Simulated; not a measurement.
# Relaxing YB2

Method: DFT PBE, scalar-relativistic, plane waves, PAW. Run with 420 eV cutoff, 15×15×12 k-mesh, Gaussian smearing of 0.10 eV, no spin polarisation.

What was changed in ScB2: Sc → Y on all its sites, cell and atoms relaxed.

Input:

```yaml
crystal:
  lattice:
    - [3.2914102123, 0.0, 0.0]
    - [-1.6457051061, 2.8504448581, 0.0]
    - [0.0, 0.0, 3.8631830108]
  atoms:
    - { symbol: "Y", position: [0.0, 0.0, 0.0] }
    - { symbol: B, position: [0.3333333333, 0.6666666667, 0.5] }
    - { symbol: B, position: [0.6666666667, 0.3333333333, 0.5] }
basis:
  ecutwfc: 420
kpoints:
  mp_grid: { grid: [15, 15, 12] }
hamiltonian:
  xc: pbe
scf:
  occupations: { method: gaussian, width: 0.1 }
output:
  forces: true
  stress: true
  eigenvalues: true
relax:
  adjacent_minimum: "off"
  f_tol: 0.01
  max_steps: 60
  cell: { stress_tol: 0.1 }
```

F is the free energy. Steps run on the plane waves of an earlier cell, but the last one, and at times one on the way, on a freshly chosen basis, so a repeated geometry can differ a little in energy.

Steps:

```
step F − F(1) (eV) largest force component (eV/Å) V (Å³/atom) P (GPa)
   1         0.0000                           0.000       12.081     0.19
   2        -0.0001                           0.000       12.091     0.07
   3         0.0000                           0.000       12.098    -0.04
   4        -0.0001                           0.000       12.098    -0.04
```

Relaxed structure:

```
CELL_PARAMETERS angstrom
3.29475 0.00000 0.00000
-1.64738 2.85334 0.00000
0.00000 0.00000 3.86072
ATOMIC_POSITIONS crystal
Y 0.00000 0.00000 0.00000
B 0.33333 0.66667 0.50000
B 0.66667 0.33333 0.50000
```

The structure is hexagonal, space group P6/mmm (No. 191). Conventional cell: a = 3.295 Å, b = 3.295 Å, c = 3.861 Å, α = 90.00°, β = 90.00°, γ = 120.00°. Around Y (site symmetry 6/mmm) lie 12 B at 2.71 Å. Around B (site symmetry -6m2) lie 3 B at 1.90 Å.

The run converged. The run took about 16 core-seconds.